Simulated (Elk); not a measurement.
**Band table of Cs3Bi**

```
Cs Bi
1.0
     0.00000    4.69659    4.69659
     4.69659    0.00000    4.69659
     4.69659    4.69659    0.00000
Cs Bi
3 1
Direct
  0.25000 0.25000 0.25000
  0.75000 0.75000 0.75000
  0.50000 0.50000 0.50000
  0.00000 0.00000 0.00000
```

Atoms are numbered in the order listed.

Structure from Materials Project entry mp-635413 (possibly hypothetical), not relaxed further.

No spin–orbit coupling, which matters for the heavy atoms here.

Theory: DFT, PBE, all-electron APW+lo, Dirac cores, scalar-relativistic bands in Elk 11.2.3 with local patches.

Settings: a Γ-centred 6×6×6 k mesh, Fermi–Dirac smearing of 0.0272 eV, R·Kmax = 8 on the mean sphere radius, lmax = 10, no spin polarisation; Elk's stock basis has no local orbital for empty d or f shells, so empty levels can lie too high; no run of a second program bears this one out, and levels, gaps and moments can depend on Elk's basis and start.

Path points, in fractions of the reciprocal vectors: Γ (0.000, 0.000, 0.000), X (0.500, 0.000, 0.500), U (0.625, 0.250, 0.625), K (0.375, 0.375, 0.750), L (0.500, 0.500, 0.500), W (0.500, 0.250, 0.750). Levels in eV from the valence-band top; bands 19 to 64, counted from the lowest band of the run. The gap is 0.30 eV, indirect from X (0.5, 0, 0.5) to Γ (so small a gap may close at points that the mesh and path miss).

```
# k(1/Å) point b19 b20 b21 b22 b23 b24 b25 b26 b27 b28 b29 b30 b31 b32 b33 b34 b35 b36 b37 b38 b39 b40 b41 b42 b43 b44 b45 b46 b47 b48 b49 b50 b51 b52 b53 b54 b55 b56 b57 b58 b59 b60 b61 b62 b63 b64
0.000 Γ -20.88 -20.88 -20.88 -20.87 -20.87 -10.44 -10.44 -10.44 -9.64 -9.64 -9.64 -9.30 -9.30 -9.30 -8.90 -0.37 -0.37 -0.37 0.30 1.19 1.19 3.05 3.05 3.05 4.81 4.81 4.81 5.26 5.26 5.26 5.84 5.84 7.08 7.08 7.23 8.45 8.45 8.45 8.76 8.90 8.90 8.90 9.31 9.31 9.31 10.63
0.096 - -20.88 -20.88 -20.88 -20.87 -20.87 -10.45 -10.45 -10.44 -9.63 -9.63 -9.63 -9.36 -9.30 -9.30 -8.86 -0.56 -0.35 -0.35 0.53 1.22 1.32 2.94 3.03 3.03 4.62 4.68 4.68 5.17 5.40 5.40 5.66 5.89 7.03 7.07 7.43 8.44 8.44 8.60 8.62 8.62 8.91 8.94 9.17 9.64 9.64 10.03
0.191 - -20.88 -20.88 -20.88 -20.87 -20.87 -10.47 -10.47 -10.43 -9.61 -9.61 -9.59 -9.48 -9.30 -9.30 -8.78 -0.82 -0.30 -0.30 0.91 1.32 1.68 2.64 2.98 2.98 4.16 4.48 4.48 5.04 5.22 5.64 5.64 6.00 6.86 7.04 7.85 7.91 7.91 8.76 8.90 8.99 8.99 9.05 9.31 9.50 9.72 9.72
0.287 - -20.88 -20.88 -20.88 -20.87 -20.87 -10.49 -10.49 -10.41 -9.62 -9.58 -9.58 -9.53 -9.30 -9.30 -8.70 -0.99 -0.23 -0.23 1.31 1.47 2.14 2.22 2.90 2.90 3.65 4.33 4.33 4.69 5.01 5.86 5.86 6.16 6.63 7.00 7.43 7.43 8.09 8.18 9.13 9.22 9.30 9.30 9.36 9.61 9.61 9.84
0.382 - -20.88 -20.88 -20.88 -20.87 -20.87 -10.52 -10.52 -10.40 -9.75 -9.54 -9.54 -9.46 -9.31 -9.31 -8.64 -1.04 -0.15 -0.15 1.67 1.71 1.79 2.32 2.81 2.81 3.48 4.15 4.25 4.25 5.08 5.96 5.96 6.34 6.38 6.96 7.08 7.08 7.62 8.07 8.87 8.87 9.17 9.22 9.90 10.20 10.20 10.38
0.478 - -20.88 -20.88 -20.88 -20.87 -20.87 -10.55 -10.55 -10.38 -9.85 -9.49 -9.49 -9.40 -9.32 -9.32 -8.61 -0.99 -0.07 -0.07 1.44 1.82 1.94 2.28 2.73 2.73 3.63 3.86 4.25 4.25 5.22 5.86 5.86 6.12 6.50 6.90 6.90 6.93 7.17 7.94 8.57 8.57 9.24 9.29 10.12 10.43 10.43 10.51
0.573 - -20.88 -20.88 -20.88 -20.87 -20.87 -10.57 -10.57 -10.36 -9.92 -9.44 -9.44 -9.35 -9.35 -9.35 -8.60 -0.89 -0.02 -0.02 1.21 1.50 2.25 2.56 2.68 2.68 3.16 4.23 4.30 4.30 5.40 5.69 5.69 5.87 6.64 6.81 6.81 6.90 6.92 7.84 8.44 8.44 9.03 9.24 9.87 10.55 10.55 11.05
0.669 X -20.88 -20.88 -20.88 -20.87 -20.87 -10.57 -10.57 -10.36 -9.94 -9.42 -9.42 -9.37 -9.37 -9.34 -8.59 -0.84 0.00 0.00 1.13 1.35 2.48 2.66 2.66 2.68 2.88 4.33 4.33 4.37 5.60 5.61 5.61 5.65 6.73 6.78 6.78 6.84 6.89 7.81 8.42 8.42 8.71 9.23 10.08 10.63 10.63 11.29
0.748 - -20.88 -20.88 -20.88 -20.87 -20.87 -10.58 -10.57 -10.36 -9.92 -9.43 -9.42 -9.37 -9.37 -9.34 -8.59 -0.82 -0.06 -0.03 1.22 1.37 2.45 2.68 2.70 2.73 2.93 4.22 4.26 4.32 5.28 5.51 5.64 6.09 6.37 6.68 6.82 6.91 7.33 7.81 8.18 8.57 8.85 9.50 9.79 10.48 10.61 11.17
0.827 - -20.88 -20.88 -20.88 -20.87 -20.87 -10.58 -10.56 -10.38 -9.86 -9.48 -9.41 -9.39 -9.36 -9.34 -8.58 -0.76 -0.19 -0.10 1.40 1.45 2.42 2.70 2.77 2.88 3.06 3.87 4.12 4.28 5.20 5.21 5.72 5.96 6.34 6.40 7.13 7.19 7.74 7.80 7.90 8.87 9.19 9.26 9.95 10.34 10.57 10.85
0.905 U -20.88 -20.88 -20.88 -20.87 -20.87 -10.58 -10.55 -10.41 -9.79 -9.54 -9.41 -9.41 -9.36 -9.34 -8.58 -0.67 -0.34 -0.19 1.50 1.66 2.41 2.72 2.79 3.07 3.24 3.59 3.97 4.18 4.91 5.26 5.67 5.84 5.91 6.52 7.25 7.50 7.73 7.82 8.31 8.64 9.26 9.77 10.26 10.32 10.51 10.62
0.987 - -20.88 -20.88 -20.88 -20.87 -20.87 -10.59 -10.53 -10.43 -9.75 -9.57 -9.42 -9.40 -9.36 -9.33 -8.58 -0.63 -0.41 -0.22 1.55 1.77 2.37 2.61 2.76 3.19 3.42 3.62 3.88 4.16 4.69 5.09 5.63 5.80 6.08 6.64 7.11 7.54 7.83 7.97 8.39 8.57 9.43 9.78 9.92 10.25 10.64 10.83
1.069 - -20.88 -20.88 -20.88 -20.87 -20.87 -10.60 -10.49 -10.45 -9.70 -9.62 -9.43 -9.39 -9.36 -9.34 -8.58 -0.58 -0.48 -0.23 1.61 1.96 2.22 2.49 2.74 3.35 3.47 3.76 3.95 4.07 4.39 4.91 5.44 5.94 6.23 6.69 7.17 7.59 7.99 8.12 8.26 8.62 9.38 9.44 10.02 10.22 10.65 10.93
1.151 - -20.88 -20.88 -20.88 -20.87 -20.87 -10.60 -10.49 -10.45 -9.70 -9.62 -9.43 -9.39 -9.36 -9.34 -8.58 -0.58 -0.48 -0.23 1.61 1.96 2.22 2.49 2.74 3.35 3.47 3.76 3.95 4.07 4.39 4.91 5.44 5.94 6.23 6.69 7.17 7.59 7.99 8.12 8.26 8.62 9.38 9.44 10.02 10.22 10.65 10.93
1.233 - -20.88 -20.88 -20.88 -20.87 -20.87 -10.59 -10.53 -10.43 -9.75 -9.57 -9.42 -9.40 -9.36 -9.33 -8.58 -0.63 -0.41 -0.22 1.55 1.77 2.37 2.61 2.76 3.19 3.42 3.62 3.88 4.16 4.69 5.09 5.63 5.80 6.08 6.64 7.11 7.54 7.83 7.97 8.39 8.57 9.43 9.78 9.92 10.25 10.64 10.83
1.315 K -20.88 -20.88 -20.88 -20.87 -20.87 -10.58 -10.55 -10.41 -9.79 -9.54 -9.41 -9.41 -9.36 -9.34 -8.58 -0.67 -0.34 -0.19 1.50 1.66 2.41 2.72 2.79 3.07 3.24 3.59 3.97 4.18 4.91 5.26 5.67 5.84 5.91 6.52 7.25 7.50 7.73 7.82 8.31 8.64 9.26 9.77 10.26 10.32 10.51 10.62
1.404 - -20.88 -20.88 -20.88 -20.87 -20.87 -10.56 -10.53 -10.44 -9.69 -9.61 -9.44 -9.40 -9.37 -9.32 -8.59 -0.53 -0.51 -0.30 1.61 1.89 2.44 2.57 2.74 3.33 3.38 3.65 3.84 4.00 4.76 5.41 5.43 5.53 6.03 6.57 7.07 7.30 7.68 8.03 8.67 8.78 9.71 10.11 10.33 10.43 10.52 10.91
1.492 - -20.88 -20.88 -20.88 -20.87 -20.87 -10.54 -10.51 -10.47 -9.66 -9.60 -9.48 -9.40 -9.38 -9.31 -8.61 -0.67 -0.40 -0.39 1.70 2.04 2.30 2.51 2.70 3.17 3.62 3.72 3.92 4.03 4.78 5.15 5.56 5.68 6.26 6.52 6.76 7.25 7.28 8.29 8.99 9.12 9.68 10.31 10.48 10.63 10.66 11.13
1.581 - -20.88 -20.88 -20.88 -20.87 -20.87 -10.51 -10.49 -10.48 -9.69 -9.54 -9.52 -9.44 -9.37 -9.30 -8.64 -0.79 -0.46 -0.28 1.70 2.09 2.17 2.61 2.71 2.74 3.58 3.94 4.20 4.22 4.64 5.56 5.63 6.02 6.27 6.45 6.50 7.06 7.49 8.57 9.12 9.27 9.55 10.03 10.23 10.57 10.89 11.09
1.670 - -20.88 -20.88 -20.88 -20.87 -20.87 -10.49 -10.48 -10.47 -9.68 -9.56 -9.51 -9.49 -9.35 -9.30 -8.67 -0.85 -0.49 -0.25 1.53 1.97 2.23 2.28 2.72 2.79 3.57 4.28 4.41 4.43 4.68 5.69 5.90 6.15 6.24 6.50 6.72 7.07 7.88 8.85 9.00 9.26 9.43 9.61 9.90 10.10 10.36 10.83
1.758 - -20.88 -20.88 -20.88 -20.87 -20.87 -10.48 -10.46 -10.46 -9.64 -9.59 -9.54 -9.49 -9.33 -9.30 -8.72 -0.82 -0.48 -0.27 1.27 1.67 1.86 2.45 2.85 2.89 3.81 4.55 4.57 4.62 4.90 5.67 5.75 5.95 6.87 6.89 6.98 7.30 8.36 8.50 9.07 9.15 9.19 9.33 9.69 9.75 9.96 10.22
1.847 - -20.88 -20.88 -20.88 -20.87 -20.87 -10.46 -10.45 -10.45 -9.63 -9.62 -9.59 -9.43 -9.32 -9.30 -8.79 -0.70 -0.44 -0.32 0.91 1.39 1.51 2.73 2.95 2.98 4.19 4.61 4.70 4.93 5.20 5.52 5.78 5.80 7.00 7.01 7.76 7.78 7.95 8.59 8.82 8.99 9.18 9.18 9.28 9.72 9.81 9.90
1.936 - -20.88 -20.88 -20.88 -20.87 -20.87 -10.44 -10.44 -10.44 -9.64 -9.64 -9.63 -9.35 -9.31 -9.30 -8.87 -0.51 -0.39 -0.36 0.52 1.24 1.28 2.97 3.03 3.04 4.59 4.71 4.78 5.17 5.34 5.37 5.76 5.83 7.06 7.06 7.39 8.45 8.48 8.50 8.55 8.65 8.89 8.99 9.30 9.56 9.62 10.14
2.025 Γ -20.88 -20.88 -20.88 -20.87 -20.87 -10.44 -10.44 -10.44 -9.64 -9.64 -9.64 -9.30 -9.30 -9.30 -8.90 -0.37 -0.37 -0.37 0.30 1.19 1.19 3.05 3.05 3.05 4.81 4.81 4.81 5.26 5.26 5.26 5.84 5.84 7.08 7.08 7.23 8.45 8.45 8.45 8.76 8.90 8.90 8.90 9.31 9.31 9.31 10.63
2.121 - -20.88 -20.88 -20.88 -20.87 -20.87 -10.44 -10.44 -10.44 -9.63 -9.63 -9.63 -9.35 -9.30 -9.30 -8.86 -0.52 -0.38 -0.38 0.55 1.27 1.27 2.95 3.03 3.03 4.56 4.73 4.73 5.23 5.23 5.41 5.79 5.79 7.07 7.07 7.42 8.27 8.48 8.60 8.60 8.78 8.78 8.92 9.48 9.48 9.64 10.22
2.218 - -20.88 -20.88 -20.88 -20.87 -20.87 -10.45 -10.45 -10.45 -9.62 -9.62 -9.60 -9.43 -9.31 -9.31 -8.78 -0.70 -0.41 -0.41 1.03 1.49 1.49 2.68 2.95 2.95 4.21 4.55 4.55 5.05 5.05 5.59 5.77 5.77 7.05 7.05 7.27 7.88 8.51 8.51 8.58 8.87 8.87 9.29 9.75 9.75 9.93 10.00
2.314 - -20.88 -20.88 -20.88 -20.87 -20.87 -10.47 -10.47 -10.47 -9.61 -9.59 -9.59 -9.46 -9.32 -9.32 -8.71 -0.80 -0.42 -0.42 1.56 1.80 1.80 2.38 2.87 2.87 3.83 4.28 4.28 4.76 4.76 5.79 5.79 5.87 6.28 7.08 7.08 8.31 8.31 8.31 8.55 8.55 8.74 9.62 10.18 10.18 10.27 10.40
2.411 - -20.88 -20.88 -20.88 -20.87 -20.87 -10.48 -10.48 -10.48 -9.63 -9.57 -9.57 -9.47 -9.33 -9.33 -8.66 -0.83 -0.43 -0.43 2.00 2.17 2.17 2.29 2.81 2.81 3.43 4.01 4.01 4.44 4.44 5.26 5.79 5.79 6.47 7.17 7.17 8.10 8.10 8.15 8.15 8.53 8.96 9.52 10.54 10.54 10.82 10.83
2.507 - -20.88 -20.88 -20.88 -20.87 -20.87 -10.50 -10.49 -10.49 -9.61 -9.55 -9.55 -9.50 -9.34 -9.34 -8.62 -0.83 -0.43 -0.43 2.12 2.45 2.45 2.57 2.87 2.87 3.17 3.81 3.81 4.10 4.10 4.44 5.80 5.80 7.20 7.30 7.30 7.84 7.84 7.96 7.96 8.54 9.13 9.20 10.37 10.75 10.93 10.93
2.604 L -20.88 -20.88 -20.88 -20.87 -20.87 -10.51 -10.49 -10.49 -9.57 -9.54 -9.54 -9.54 -9.35 -9.35 -8.61 -0.83 -0.43 -0.43 2.23 2.52 2.52 2.53 2.99 2.99 3.35 3.74 3.74 3.90 3.90 3.96 5.80 5.80 7.37 7.37 7.73 7.73 7.86 7.87 7.87 8.18 8.93 9.34 10.15 10.64 11.21 11.21
2.683 - -20.88 -20.88 -20.88 -20.87 -20.87 -10.51 -10.50 -10.49 -9.60 -9.55 -9.53 -9.50 -9.35 -9.34 -8.61 -0.81 -0.43 -0.42 2.17 2.28 2.51 2.74 3.05 3.05 3.12 3.66 3.76 3.89 4.04 4.26 5.74 5.84 6.99 7.09 7.69 7.71 7.89 7.93 8.01 8.31 9.17 9.45 10.29 10.73 11.02 11.03
2.761 - -20.88 -20.88 -20.88 -20.87 -20.87 -10.53 -10.49 -10.49 -9.62 -9.59 -9.51 -9.45 -9.36 -9.33 -8.60 -0.75 -0.44 -0.38 2.02 2.10 2.49 2.75 2.79 3.21 3.29 3.53 3.73 3.93 4.38 4.62 5.64 5.95 6.40 6.66 7.55 7.63 7.96 8.01 8.10 8.54 9.46 9.86 10.26 10.86 10.96 11.20
2.840 - -20.88 -20.88 -20.88 -20.87 -20.87 -10.56 -10.48 -10.48 -9.63 -9.63 -9.48 -9.41 -9.37 -9.33 -8.60 -0.67 -0.46 -0.33 1.84 2.01 2.39 2.65 2.67 3.31 3.46 3.57 3.79 3.97 4.51 4.95 5.67 5.81 6.09 6.42 7.44 7.53 7.97 8.06 8.23 8.65 9.43 9.89 10.40 10.83 10.93 11.24
2.919 - -20.88 -20.88 -20.88 -20.87 -20.87 -10.59 -10.47 -10.47 -9.67 -9.63 -9.45 -9.38 -9.37 -9.33 -8.59 -0.60 -0.49 -0.26 1.68 2.00 2.22 2.53 2.71 3.38 3.44 3.73 3.96 4.00 4.39 5.03 5.43 5.85 6.21 6.53 7.34 7.49 8.03 8.10 8.24 8.65 9.41 9.51 10.30 10.38 10.83 10.83
2.998 - -20.88 -20.88 -20.88 -20.87 -20.87 -10.61 -10.47 -10.47 -9.69 -9.63 -9.42 -9.39 -9.36 -9.34 -8.58 -0.54 -0.51 -0.20 1.57 2.04 2.11 2.42 2.77 3.42 3.42 3.91 3.94 4.19 4.20 4.70 5.43 6.10 6.31 6.70 7.23 7.67 7.97 8.19 8.29 8.57 9.13 9.36 9.88 10.20 10.50 10.89
3.077 W -20.88 -20.88 -20.88 -20.87 -20.87 -10.62 -10.47 -10.47 -9.70 -9.63 -9.40 -9.40 -9.36 -9.35 -8.57 -0.52 -0.52 -0.18 1.53 2.07 2.07 2.37 2.80 3.42 3.42 3.99 4.05 4.05 4.26 4.48 5.44 6.34 6.34 6.57 7.36 7.80 7.80 8.36 8.36 8.48 8.88 9.23 9.75 10.38 10.38 10.68
3.160 - -20.88 -20.88 -20.88 -20.87 -20.87 -10.61 -10.51 -10.42 -9.77 -9.56 -9.40 -9.39 -9.36 -9.35 -8.57 -0.65 -0.37 -0.16 1.50 1.77 2.30 2.43 2.78 3.19 3.67 3.68 3.85 4.39 4.47 4.57 5.68 6.18 6.45 6.60 7.12 7.44 7.92 8.02 8.39 8.84 9.12 9.13 9.73 9.86 10.73 10.78
3.244 - -20.88 -20.88 -20.88 -20.87 -20.87 -10.60 -10.54 -10.39 -9.86 -9.49 -9.41 -9.38 -9.37 -9.34 -8.58 -0.75 -0.21 -0.10 1.43 1.47 2.40 2.56 2.73 2.96 3.25 3.96 3.97 4.41 4.81 4.99 5.99 6.18 6.47 6.63 6.67 7.07 7.64 7.99 8.25 8.94 9.05 9.35 9.66 9.88 10.88 10.89
3.328 - -20.88 -20.88 -20.88 -20.87 -20.87 -10.58 -10.57 -10.36 -9.92 -9.44 -9.42 -9.37 -9.37 -9.34 -8.59 -0.82 -0.06 -0.03 1.23 1.37 2.45 2.66 2.68 2.76 2.96 4.22 4.22 4.36 5.17 5.47 5.75 6.11 6.50 6.64 6.77 6.81 7.35 7.83 8.26 8.57 8.79 9.53 9.82 10.24 10.78 11.16
3.411 X -20.88 -20.88 -20.88 -20.87 -20.87 -10.57 -10.57 -10.36 -9.94 -9.42 -9.42 -9.37 -9.37 -9.34 -8.59 -0.84 0.00 0.00 1.13 1.35 2.48 2.66 2.66 2.68 2.88 4.33 4.33 4.37 5.60 5.61 5.61 5.65 6.73 6.78 6.78 6.84 6.89 7.81 8.42 8.42 8.71 9.23 10.08 10.63 10.63 11.29
```

Cost: the Elk run behind this (4 atoms in its input) took 2.3 min on one thread (processor not recorded).
